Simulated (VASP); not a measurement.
# ZnO (P1) in VASP: settings compared

The runs below take ZnO through relaxation of cell and atoms, with PBE, LDA.

Everything below comes from runs of VASP 6.6.1. Logs are shortened: lines on timing, memory, paths and dates and some standing lists are left out, and cuts for length are marked.

### 1 The cell of the first run

The typed cell holds 2 atoms: a = 3.070 Å, b = 3.094 Å, c = 3.027 Å, α = 63.47°, β = 62.23°, γ = 62.29°.

The cell comes from a database or a generator and needn't be the stable form of this composition.

### 2 Relaxation of cell and atoms, PBE

INCAR

```
SYSTEM = ZnO
PREC = Accurate
ENCUT = 600
EDIFF = 1E-6
ISMEAR = 0
SIGMA = 0.05
LREAL = .False.
LASPH = .True.
NELM = 60
ALGO = Normal
ISIF = 3
LWAVE = .False.
LCHARG = .False.
GGA = PE
IBRION = 2
NSW = 40
EDIFFG = -0.01
```

KPOINTS

```
Automatic mesh
0
Gamma
  10 10 10
  0 0 0
```

POSCAR

```
ZnO
1.0
   -0.0779554800      2.1600576500      2.1802640100
    2.1597757900     -0.1103616900      2.2126702200
    2.1237086700      2.1563967300     -0.0742945600
Zn O
1 1
Direct
    0.9845877400      0.0168589400      0.9781076000
    0.5154122600      0.4831410600      0.5218924000
```

Potentials or basis: VASP PAW PBE potentials, release 64 (Zn, O).

On the command line:

```
> cat potpaw_PBE.64/Zn/POTCAR potpaw_PBE.64/O/POTCAR > POTCAR
> mpirun -np 1 vasp_std > vasp.out
```

OUTCAR:

```text
SYSTEM = ZnO
   PREC = Accurate
   ENCUT = 600
   EDIFF = 1E-6
   ISMEAR = 0
   LREAL = .False.
   LASPH = .True.
   NELM = 60
   ISIF = 3
   GGA = PE
   IBRION = 2
   NSW = 40
   EDIFFG = -0.01

 ion  position               nearest neighbor table
   1  0.985  0.017  0.978-   2 2.05   2 2.17   2 2.20   2 2.23   2 2.26   2 2.38
   2  0.515  0.483  0.522-   1 2.05   1 2.17   1 2.20   1 2.23   1 2.26   1 2.38

  LATTYP: Found a triclinic cell.
 ALAT       =     5.4356227816
 B/A-ratio  =     0.5797402664
 C/A-ratio  =     0.8149148248
 COS(alpha) =     0.0019115387
 COS(beta)  =     0.3889575424
 COS(gamma) =     0.8771932171

  Lattice vectors:

 A1 = (   2.2796196300,  -2.1637185700,  -4.4348225800)
 A2 = (   2.2016641500,  -0.0036609200,  -2.2545585700)
 A3 = (   0.1140226000,  -4.4268160700,   0.1067007700)

Analysis of symmetry for initial positions (statically):
=====================================================================
 Subroutine PRICEL returns:
 Original cell was already a primitive cell.

 Routine SETGRP: Setting up the symmetry group for a
 triclinic supercell.

 Subroutine GETGRP returns: Found  1 space group operations
 (whereof  1 operations were pure point group operations)
 out of a pool of  2 trial point group operations.

The static configuration has the point symmetry C_1 .

Analysis of symmetry for dynamics (positions and initial velocities):
=====================================================================
 Subroutine PRICEL returns:
 Original cell was already a primitive cell.

 Routine SETGRP: Setting up the symmetry group for a
 triclinic supercell.

 Subroutine GETGRP returns: Found  1 space group operations
 (whereof  1 operations were pure point group operations)
 out of a pool of  2 trial point group operations.

The dynamic configuration has the point symmetry C_1 .

 Subroutine INISYM returns: Found  1 space group operations
 (whereof  1 operations are pure point group operations),
 and found     1 'primitive' translations

----------------------------------------------------------------------------------------

                                     Primitive cell

  volume of cell :      21.5334

  direct lattice vectors                    reciprocal lattice vectors
    -0.077955480  2.160057650  2.180264010    -0.221200420  0.225673982  0.227168545
     2.159775790 -0.110361690  2.212670220     0.225788604 -0.214757328  0.220840075
     2.123708670  2.156396730 -0.074294560     0.233131531  0.226688438 -0.216251891

  length of vectors
     3.070094015  3.093981362  3.027491545     0.389183659  0.381931332  0.390516119

  position of ions in fractional coordinates (direct lattice)
[... 122 lines left out ...]

 Free energy of the ion-electron system (eV)
  ---------------------------------------------------
  ext. energy  EPLUGINS =         0.00000000
  ---------------------------------------------------
  free energy    TOTEN  =        -8.55992083 eV

  energy without entropy =       -8.55992083  energy(sigma->0) =       -8.55992083

------------------------ aborting loop because EDIFF is reached ----------------------------------------

  FORCE on cell =-STRESS in cart. coord.  units (eV):
  Direction    XX          YY          ZZ          XY          YZ          ZX
  --------------------------------------------------------------------------------------
  -------------------------------------------------------------------------------------
  Total       -1.0565490     -0.3690630     -1.1674890      0.5334299      0.4640750      0.1629159
  in kB      -78.6118026    -27.4598826    -86.8662180     39.6894822     34.5291823     12.1216456
  external PRESSURE =     -64.3126344 kB  Pullay stress =       0.0000000 kB
[... 89 lines left out ...]
  FREE ENERGIE OF THE ION-ELECTRON SYSTEM (eV)
  ---------------------------------------------------
  free  energy   TOTEN  =        -8.6104087847 eV

  energy  without entropy=       -8.6104087847  energy(sigma->0) =       -8.61040878

[... ionic steps 4 to 19 ...]

--------------------------------------- Ionic step       20  -------------------------------------------

 number of electron      18.0000006 magnetization

------------------------ aborting loop because EDIFF is reached ----------------------------------------
[... 67 lines left out ...]
--------------------------------------- Ionic step       22  -------------------------------------------

 number of electron      18.0000006 magnetization

 Free energy of the ion-electron system (eV)
  ---------------------------------------------------
  ext. energy  EPLUGINS =         0.00000000
  ---------------------------------------------------
  free energy    TOTEN  =        -8.63721076 eV

  energy without entropy =       -8.63721076  energy(sigma->0) =       -8.63721076

 E-fermi :   2.6338     XC(G=0): -12.0737

 val. band max:        2.3396238541   @ k =   0.0000   0.5000   0.0000
 cond. band min:       3.0401287611   @ k =   0.0000   0.0000   0.0000
 fundamental gap:      0.7005049070
 Fermi energy:         2.6337766626

 k-point     1 :       0.0000    0.0000    0.0000
  band No.  band energies     occupation
      1     -15.9076      2.00000
      2      -2.4606      2.00000
      3      -2.4597      2.00000
      4      -2.4581      2.00000
      5      -2.2629      2.00000
      6      -2.2600      2.00000
      7       1.1036      2.00000
      8       1.1093      2.00000
      9       1.1147      2.00000
     10       3.0401      0.00000
     11      20.0772      0.00000
     12      20.0824      0.00000
     13      20.1023      0.00000
[... 354 lines left out ...]
  band No.  band energies     occupation
      1     -14.7456      2.00000
      2      -4.0209      2.00000
      3      -3.1858      2.00000
      4      -3.0068      2.00000
      5      -2.1778      2.00000
      6      -2.0393      2.00000
      7      -1.0340      2.00000
      8       0.3583      2.00000
      9       2.2335      2.00000
     10       8.7709      0.00000
     11      11.3015      0.00000
     12      13.2437      0.00000
     13      15.7667      0.00000

 [... further k-points ...]

------------------------ aborting loop because EDIFF is reached ----------------------------------------

  FORCE on cell =-STRESS in cart. coord.  units (eV):
  Direction    XX          YY          ZZ          XY          YZ          ZX
  --------------------------------------------------------------------------------------
  -------------------------------------------------------------------------------------
  Total        0.0090360     -0.0014607     -0.0096047      0.0060048     -0.0045192     -0.0053600
  in kB        0.7104010     -0.1148347     -0.7551118      0.4720889     -0.3552925     -0.4213977
  external PRESSURE =      -0.0531818 kB  Pullay stress =       0.0000000 kB
[... 17 lines left out ...]
  FREE ENERGIE OF THE ION-ELECTRON SYSTEM (eV)
  ---------------------------------------------------
  free  energy   TOTEN  =        -8.6372107576 eV

  energy  without entropy=       -8.6372107576  energy(sigma->0) =       -8.63721076

 reached required accuracy - stopping structural energy minimisation
```

It took 9.9 min on 1 thread of Intel Xeon 6975P-C (Granite Rapids), shared host; peak memory 0.34 GiB.

What came out:

```yaml
Free_energy: -8.6372 eV
Relaxed_volume: 10.19 Å³/atom
Relaxed_cell: a = 3.068 Å, b = 3.067 Å, c = 3.064 Å, α = 60.03°, β = 59.98°, γ = 59.96°
Space_group_after_relaxing_to_0.05_Å: Fm-3m (No. 225)
Energy_gained_by_relaxing: 38.6 meV/atom
Ionic_steps: 22
Pressure_after_relaxing: 0.0 GPa
Largest_force_after_relaxing: 0.008 eV/Å
Band_gap_on_the_k_mesh: 0.70 eV, indirect (least direct gap 1.93 eV)
```

Forces on the atoms (eV/Å):
```
Zn  -0.002 -0.008 -0.001
O    0.002  0.008  0.001
```

Stress tensor (GPa, compression positive):
```
 0.07  0.05 -0.04
 0.05 -0.01 -0.04
-0.04 -0.04 -0.08
```

The path:
```csv
step,energy change (eV),largest force (eV/Å),pressure (GPa),volume (Å³)
1,0.0000,0.2722,-6.43,21.53
2,-0.0505,0.2671,2.80,20.21
3,-0.0505,0.2668,3.10,20.18
4,-0.0671,0.1136,0.87,20.39
5,-0.0689,0.0663,0.00,20.49
6,-0.0703,0.0651,-0.22,20.50
7,-0.0731,0.0746,-0.82,20.52
8,-0.0738,0.0587,-1.22,20.55
9,-0.0744,0.0764,-1.13,20.54
10,-0.0752,0.0703,-0.27,20.44
11,-0.0754,0.0654,0.16,20.38
12,-0.0755,0.0635,0.33,20.36
13,-0.0759,0.0532,0.19,20.37
14,-0.0767,0.0313,-0.07,20.39
15,-0.0768,0.0305,-0.15,20.40
16,-0.0770,0.0268,0.09,20.37
17,-0.0771,0.0195,0.44,20.33
18,-0.0773,0.0140,0.12,20.36
19,-0.0773,0.0114,-0.03,20.38
20,-0.0773,0.0111,-0.02,20.38
21,-0.0773,0.0110,-0.12,20.38
22,-0.0773,0.0082,-0.01,20.38
```

Final structure:
```
Zn O
1.0
     0.00162    2.16773    2.17119
     2.16678   -0.00228    2.17025
     2.16675    2.16636    0.00194
Zn O
1 1
Direct
  0.00036 0.99974 0.00049
  0.49964 0.50026 0.49951
```

Levels at points of the mesh, in eV from the valence-band top:
```tsv
k point	band 6	band 7	band 8	band 9	band 10	band 11	band 12	band 13
(0.00, 0.00, 0.00)	-4.60	-1.24	-1.23	-1.22	0.70	17.74	17.74	17.76
(0.50, 0.00, 0.00)	-4.41	-3.58	-0.01	0.00	5.38	8.74	12.59	12.62
(0.00, 0.50, 0.00)	-4.41	-3.58	-0.01	0.00	5.38	8.74	12.59	12.63
(0.50, 0.50, 0.00)	-4.31	-4.04	-2.60	-2.59	4.04	10.42	11.21	15.01
(0.00, 0.00, 0.50)	-4.41	-3.58	-0.01	0.00	5.37	8.75	12.58	12.61
(0.50, 0.00, 0.50)	-4.31	-4.04	-2.60	-2.59	4.04	10.43	11.20	14.99
(0.00, 0.50, 0.50)	-4.31	-4.04	-2.60	-2.59	4.04	10.44	11.18	14.99
(0.50, 0.50, 0.50)	-4.41	-3.58	-0.01	0.00	5.38	8.74	12.60	12.62
```

A k mesh can miss the band edges.

### 3 Relaxation of cell and atoms, LDA

INCAR

```
SYSTEM = ZnO
PREC = Accurate
ENCUT = 600
EDIFF = 1E-6
ISMEAR = 0
SIGMA = 0.05
LREAL = .FALSE.
LASPH = .TRUE.
NELM = 100
ALGO = Normal
ISIF = 3
LWAVE = .FALSE.
LCHARG = .FALSE.
GGA = CA
IBRION = 2
NSW = 40
EDIFFG = -0.02
```

KPOINTS

```
regular mesh
0
G
  10 10 10
  0 0 0
```

POSCAR is that of step 2.

Potentials or basis: VASP PAW LDA potentials, release 64 (Zn, O).

On the command line:

```
> cat potpaw_LDA.64/Zn/POTCAR potpaw_LDA.64/O/POTCAR > POTCAR
> mpirun -np 1 vasp_std > vasp.out
```

OUTCAR:

```text
SYSTEM = ZnO
   PREC = Accurate
   ENCUT = 600
   EDIFF = 1E-6
   ISMEAR = 0
   LREAL = .FALSE.
   LASPH = .TRUE.
   NELM = 100
   ISIF = 3
   GGA = CA
   IBRION = 2
   NSW = 40
   EDIFFG = -0.02

 ion  position               nearest neighbor table
   1  0.985  0.017  0.978-   2 2.05   2 2.17   2 2.20   2 2.23   2 2.26   2 2.38
   2  0.515  0.483  0.522-   1 2.05   1 2.17   1 2.20   1 2.23   1 2.26   1 2.38

  LATTYP: Found a triclinic cell.
 ALAT       =     5.4356227816
 B/A-ratio  =     0.5797402664
 C/A-ratio  =     0.8149148248
 COS(alpha) =     0.0019115387
 COS(beta)  =     0.3889575424
 COS(gamma) =     0.8771932171

  Lattice vectors:

 A1 = (   2.2796196300,  -2.1637185700,  -4.4348225800)
 A2 = (   2.2016641500,  -0.0036609200,  -2.2545585700)
 A3 = (   0.1140226000,  -4.4268160700,   0.1067007700)

Analysis of symmetry for initial positions (statically):
=====================================================================
 Subroutine PRICEL returns:
 Original cell was already a primitive cell.

 Routine SETGRP: Setting up the symmetry group for a
 triclinic supercell.

 Subroutine GETGRP returns: Found  1 space group operations
 (whereof  1 operations were pure point group operations)
 out of a pool of  2 trial point group operations.

The static configuration has the point symmetry C_1 .

Analysis of symmetry for dynamics (positions and initial velocities):
[... 281 lines left out ...]
      5      -2.0458      2.00000
      6      -1.9745      2.00000
      7       1.2703      2.00000
      8       1.2845      2.00000
      9       1.4134      2.00000
     10       3.8340      0.00000
     11      20.6988      0.00000
     12      20.8318      0.00000
     13      20.8464      0.00000
[... 356 lines left out ...]
      2      -4.1189      2.00000
      3      -3.1109      2.00000
      4      -2.9416      2.00000
      5      -1.8995      2.00000
      6      -1.7240      2.00000
      7      -0.7134      2.00000
      8       0.6258      2.00000
      9       2.6228      2.00000
     10       9.4787      0.00000
     11      11.9453      0.00000
     12      13.9587      0.00000
     13      16.3751      0.00000

 [... further k-points ...]

[... ionic steps 4 to 16 ...]

--------------------------------------- Ionic step       17  -------------------------------------------

 number of electron      17.9999996 magnetization

------------------------ aborting loop because EDIFF is reached ----------------------------------------
[... 67 lines left out ...]
--------------------------------------- Ionic step       19  -------------------------------------------

 number of electron      17.9999996 magnetization

 Free energy of the ion-electron system (eV)
  ---------------------------------------------------
  ext. energy  EPLUGINS =         0.00000000
  ---------------------------------------------------
  free energy    TOTEN  =       -10.37272821 eV

  energy without entropy =      -10.37272821  energy(sigma->0) =      -10.37272821

 E-fermi :   3.1357     XC(G=0): -13.0278

 val. band max:        2.9054081643   @ k =   0.0000   0.5000   0.0000
 cond. band min:       3.9826150956   @ k =   0.0000   0.0000   0.0000
 fundamental gap:      1.0772069314
 Fermi energy:         3.1356634226

 k-point     1 :       0.0000    0.0000    0.0000
  band No.  band energies     occupation
      1     -15.8340      2.00000
      2      -2.1452      2.00000
      3      -2.1448      2.00000
      4      -2.1444      2.00000
      5      -1.9073      2.00000
      6      -1.9069      2.00000
      7       1.3790      2.00000
      8       1.3805      2.00000
      9       1.3826      2.00000
     10       3.9826      0.00000
     11      20.9803      0.00000
     12      20.9851      0.00000
     13      20.9914      0.00000
[... 397 lines left out ...]
  FREE ENERGIE OF THE ION-ELECTRON SYSTEM (eV)
  ---------------------------------------------------
  free  energy   TOTEN  =       -10.3727282068 eV

  energy  without entropy=      -10.3727282068  energy(sigma->0) =      -10.37272821

 reached required accuracy - stopping structural energy minimisation
```

OSZICAR:

```text
N       E                     dE             d eps       ncg     rms          rms(c)
DAV:   1     0.106844362863E+03    0.10684E+03   -0.10868E+04 13301   0.228E+03
DAV:   2    -0.454189733015E+01   -0.11139E+03   -0.10293E+03 14363   0.354E+02
[... 145 lines left out ...]
  18 F= -.10372650E+02 E0= -.10372650E+02  d E =-.187165E-03
       N       E                     dE             d eps       ncg     rms          rms(c)
DAV:   1    -0.103736083992E+02   -0.95809E-03   -0.31506E-02 14284   0.267E+00    0.209E-01
DAV:   2    -0.103729288949E+02    0.67950E-03   -0.20552E-03 15744   0.110E+00    0.957E-02
DAV:   3    -0.103727631645E+02    0.16573E-03   -0.96516E-05 16324   0.310E-01    0.424E-02
DAV:   4    -0.103727280013E+02    0.35163E-04   -0.46946E-05 18178   0.133E-01    0.539E-03
DAV:   5    -0.103727282068E+02   -0.20548E-06   -0.38489E-06 13106   0.229E-02
  19 F= -.10372728E+02 E0= -.10372728E+02  d E =-.777983E-04
```

It took 9.6 min on 1 thread of Intel Xeon 6975P-C (Granite Rapids), shared host; peak memory 0.33 GiB.

What came out:

* Free energy: -10.3727 eV
* Relaxed volume: 9.40 Å³/atom
* Relaxed cell: a = 2.985 Å, b = 2.985 Å, c = 2.985 Å, α = 60.01°, β = 60.01°, γ = 60.01°
* Space group after relaxing (to 0.05 Å): Fm-3m (No. 225)
* Energy gained by relaxing: 118.1 meV/atom
* Ionic steps: 19
* Pressure after relaxing: 0.0 GPa
* Largest force after relaxing: 0.005 eV/Å
* Band gap on the k mesh: 1.08 eV, indirect (least direct gap 2.60 eV)

Forces on the atoms (eV/Å):
```
Zn  -0.005  0.001  0.001
O    0.005 -0.001 -0.001
```

Step by step:
```tsv
step	energy change (eV)	largest force (eV/Å)	pressure (GPa)	volume (Å³)
1	0.0000	0.1366	-19.07	21.53
2	-0.1463	0.5864	15.90	17.77
3	-0.1937	0.4418	1.28	18.88
4	-0.2182	0.2016	0.95	18.83
5	-0.2236	0.0881	1.25	18.79
6	-0.2275	0.0735	-1.40	19.00
7	-0.2277	0.0710	-2.14	19.06
8	-0.2307	0.0788	-1.60	18.99
9	-0.2343	0.0779	-0.33	18.85
10	-0.2345	0.0690	0.27	18.79
11	-0.2345	0.0719	0.11	18.80
12	-0.2353	0.0515	0.09	18.80
13	-0.2359	0.0194	0.14	18.79
14	-0.2359	0.0202	0.16	18.79
15	-0.2361	0.0150	-0.15	18.82
16	-0.2361	0.0122	-0.31	18.83
17	-0.2361	0.0066	-0.61	18.86
18	-0.2361	0.0108	-0.35	18.84
19	-0.2362	0.0051	-0.01	18.81
```

Final structure:
```xyz
2
Lattice="0.0013 2.1095 2.1116 2.1110 -0.0032 2.1106 2.1121 2.1089 0.0007" Properties=species:S:1:pos:R:3 pbc="T T T"
Zn    0.0022    2.1093    2.1115
O     2.1113    2.1078    2.1116
```

Levels at points of the mesh, in eV from the valence-band top:
| k point | band 6 | band 7 | band 8 | band 9 | band 10 | band 11 | band 12 | band 13 |
| --- | --- | --- | --- | --- | --- | --- | --- | --- |
| (0.00, 0.00, 0.00) | -4.81 | -1.53 | -1.52 | -1.52 | 1.08 | 18.07 | 18.08 | 18.09 |
| (0.50, 0.00, 0.00) | -4.58 | -3.74 | 0.00 | 0.00 | 5.39 | 9.31 | 12.78 | 12.78 |
| (0.00, 0.50, 0.00) | -4.58 | -3.74 | 0.00 | 0.00 | 5.39 | 9.31 | 12.78 | 12.78 |
| (0.50, 0.50, 0.00) | -4.45 | -4.05 | -3.06 | -3.05 | 4.19 | 10.78 | 11.23 | 15.58 |
| (0.00, 0.00, 0.50) | -4.58 | -3.74 | 0.00 | 0.00 | 5.39 | 9.31 | 12.78 | 12.78 |
| (0.50, 0.00, 0.50) | -4.45 | -4.05 | -3.06 | -3.06 | 4.19 | 10.78 | 11.23 | 15.59 |
| (0.00, 0.50, 0.50) | -4.45 | -4.05 | -3.06 | -3.05 | 4.19 | 10.78 | 11.23 | 15.59 |
| (0.50, 0.50, 0.50) | -4.58 | -3.74 | 0.00 | 0.00 | 5.38 | 9.31 | 12.77 | 12.77 |

A k mesh can miss the band edges.
